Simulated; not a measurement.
Relax this structure to zero stress and force, keeping its symmetry:

```
CELL_PARAMETERS angstrom
3.36000 -3.76500 0.00000
3.36000 3.76500 0.00000
0.00000 0.00000 3.77000
ATOMIC_POSITIONS crystal
Ga 0.73600 0.26400 0.50000
Ga 0.26400 0.73600 0.50000
Ga 0.00000 0.00000 0.00000
Ni 0.24200 0.24200 0.50000
Ni 0.75800 0.75800 0.50000
Ni 0.50000 0.50000 0.00000
Ni 0.00000 0.50000 0.00000
Ni 0.50000 0.00000 0.00000
```

These are results of an electronic-structure code, DFT PBE, scalar-relativistic, plane waves, PAW, not measurements.

Plane waves to 420 eV, a k mesh through Γ of 8×8×10 on the computed 8-atom cell and Gaussian smearing (0.10 eV); no spin polarisation.

Q: What does it relax to?

A: The volume increases by 0.05 Å³/atom to 11.97 Å³/atom, and the energy falls by 16.1 meV/atom. Final structure:
Space group Cmmm (No. 65). a = 6.776 Å, b = 7.541 Å, c = 3.750 Å, α = 90.00°, β = 90.00°, γ = 90.00°
```csv
atom,site,symmetry,x,y,z
Ga,4j,m2m,0.5000,0.7822,0.5000
Ga,2a,mmm,0.0000,0.0000,0.0000
Ni,4h,2mm,0.2241,0.0000,0.5000
Ni,2b,mmm,0.5000,0.0000,0.0000
Ni,4e,..2/m,0.2500,0.2500,0.0000
```

Cost: 1 run of about 17 core-minutes, on AMD EPYC 7571 (shared hosts).